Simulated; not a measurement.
**CaTiO3: the band gap up the ladder of functionals**

One table from this session's results is given with a row withheld; the runs are named, their logs left out.

Code: an electronic-structure code. PAW datasets, plane waves. No spin polarisation and no zero-point or thermal motion.

**The structure to begin with**

The cell was relaxed beforehand with r2SCAN.

Space group I4/mcm (No. 140), tetragonal; conventional cell a = 5.362 Å, c = 7.778 Å, 11.18 Å³ an atom. Near Ca stand 8 O at 2.43–2.68 Å; near Ti stand 6 O at 1.94–1.95 Å; near O stand 2 Ti at 1.94 Å and 4 Ca at 2.68 Å; near O stand 2 Ti at 1.95 Å and 2 Ca at 2.43 Å.

The structure in full:

```
CELL_PARAMETERS angstrom
-2.68091 2.68091 3.88880
2.68091 -2.68091 3.88880
2.68091 2.68091 -3.88880
ATOMIC_POSITIONS crystal
Ca 0.75000 0.25000 0.50000
Ca 0.25000 0.75000 0.50000
Ti 0.00000 0.00000 0.00000
Ti 0.50000 0.50000 0.00000
O 0.25000 0.25000 0.00000
O 0.75000 0.75000 0.00000
O 0.69138 0.19138 0.88276
O 0.19138 0.30862 0.50000
O 0.30862 0.80862 0.11724
O 0.80862 0.69138 0.50000
```

Set-up of the first run:

input.yaml reads:

```yaml
crystal:
  lattice:
    - [-2.6809063951, 2.6809063951, 3.8888018496]
    - [2.6809063951, -2.6809063951, 3.8888018496]
    - [2.6809063951, 2.6809063951, -3.8888018496]
  atoms:
    - { symbol: Ca, position: [0.75, 0.25, 0.5] }
    - { symbol: Ca, position: [0.25, 0.75, 0.5] }
    - { symbol: Ti, position: [0.0, 0.0, 0.0] }
    - { symbol: Ti, position: [0.5, 0.5, 0.0] }
    - { symbol: O, position: [0.25, 0.25, 0.0] }
    - { symbol: O, position: [0.75, 0.75, 0.0] }
    - { symbol: O, position: [0.6913793034, 0.1913793034, 0.8827586067] }
    - { symbol: O, position: [0.1913793034, 0.3086206966, 0.5] }
    - { symbol: O, position: [0.3086206966, 0.8086206966, 0.1172413933] }
    - { symbol: O, position: [0.8086206966, 0.6913793034, 0.5] }
kpoints:
  mp_grid: { grid: [6, 6, 6] }
  band_path:
    path:
      - [[0.0, 0.0, 0.0], [1.486138650901e-17, -1.486138650901e-17, 0.5], [0.25, 0.25, 0.25], [-3.910773992878e-17, 0.5, 3.910773992878e-17], [0.0, 0.0, 0.0], [0.5, 0.5, -0.5], [0.3688151117435, 0.6311848882565, -0.3688151117435]]
      - [[-0.3688151117435, 0.3688151117435, 0.3688151117435], [0.0, 0.0, 0.0]]
      - [[1.486138650901e-17, -1.486138650901e-17, 0.5], [-0.2376302234871, 0.2376302234871, 0.5]]
      - [[0.5, 0.5, -0.2376302234871], [0.5, 0.5, -0.5]]
    npoints: 10
hamiltonian:
  xc: pbe
scf:
  occupations: { method: fermi_dirac, width: 0.02 }
  n_extra_bands: 6
output:
  forces: true
  stress: true
  eigenvalues: true
```

The run is started by

```
dft run input.yaml --threads 2 --pin off --max-ram 20275MiB --backend cpu --events-out ev --progress --plain --runs-dir out
```

Steps of the session up to this table: PBE bands along the symmetry lines; r2SCAN at the same geometry; Single point with HSE06; PBE0.

One table of the session follows, with a row left open; its other results are not shown here.

| level | gap (eV) |
| --- | --- |
| PBE | 2.37 |
| r2SCAN | 2.74 |
| HSE06 | 3.84 |
| PBE0 | ? |

Estimate the missing values for PBE0.

As computed: gap (eV): 4.60. In the column «gap (eV)» it is the highest.

Meshes: PBE 6×6×6, r2SCAN 6×6×6, HSE06 4×4×4, PBE0 4×4×4

The gap runs from 2.37 eV (PBE) to 4.60 eV (PBE0). PBE reaches 62 % of the HSE06 value, and r2SCAN 71 %. PBE0 lies 0.75 eV above HSE06, which differs from it by screening the long-range exchange.

Caveats from the session: Warnings in the runs' records: stress scf threshold loose, stress exchange threshold loose.

Wall-clock times with 10 atoms in the input: PBE band structure, 6.5 s on 2 threads; r2SCAN single point, 9.1 s on 2 threads; HSE06 single point, 68 s on one NVIDIA H100 GPU, with 2 threads; PBE0 single point, 96 s on one NVIDIA H100 GPU, with 2 threads. They ran on 2 threads of AMD EPYC 7R13 (Zen 3), plus one NVIDIA H100 GPU for 2 of the runs. This isn't a like-for-like benchmark. The hosts were shared, and the program was a development build.
